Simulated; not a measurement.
Ti2Ag under changes of volume

One of the cells (17.095 Å³/atom); the others are scaled copies at fixed shape and fractional positions:

```xyz
3
Lattice="-1.4727 1.4727 5.9120 1.4727 -1.4727 5.9120 1.4727 1.4727 -5.9120" Properties=species:S:1:pos:R:3 pbc="T T T"
Ag    0.0000    0.0000    0.0000
Ti    0.0000    0.0000    7.9399
Ti    0.0000    0.0000    3.8840
```

The cell comes from a database or a generator and needn't be the stable form of this composition.

- Program: an electronic-structure code
- Functional: PBE
- Potentials or basis: built-in PAW
- Cutoff: 420 eV (not typed: the program's choice for these potentials)
- k mesh: 13 × 13 × 13
- Occupations: fermi-dirac, width 0.05 eV
- Spin: no spin polarisation

```csv
volume (Å³/atom),energy over the lowest point (meV/atom),pressure (GPa),largest force (eV/Å)
16.070,39.40,10.5,0.074
16.412,?,?,?
16.753,8.08,4.4,0.008
17.095,1.43,1.9,0.049
17.437,0.00,-0.5,0.090
17.779,3.27,-2.5,0.131
18.121,10.79,-4.4,0.172
```

Question: What does the run at 16.412 Å³/atom give?

Answer: Energy over the lowest point 20.53 meV/atom; pressure 7.3 GPa; largest force 0.033 eV/Å.

Worked out: A Birch-Murnaghan fit of order 3 (a polynomial in V^(-2/3)) to the other rows has its minimum at 17.36 Å³/atom with B0 = V·E''(V) = 114 GPa and B' = 4.3 at fixed shape and positions, which overstates the stiffness. It gives 20.50 meV/atom at 16.412 Å³/atom, against the run's 20.53, and -dE/dV = 7.3 GPa, against 7.3.

Energies are extrapolated to zero smearing.

Run times: 7 timed runs behind this (PBE single point; inputs of 3 atoms) needed 4.3 to 8 s of wall time each (median 4.4 s), on 2 threads of Intel Xeon at 2.7 GHz. Launch command: `dft run input.yaml --threads 2 --pin off --max-ram 5120MiB --backend cpu --events-out ev --progress --plain --runs-dir out`. The hosts were shared, so the times are rough. The program was a development build.
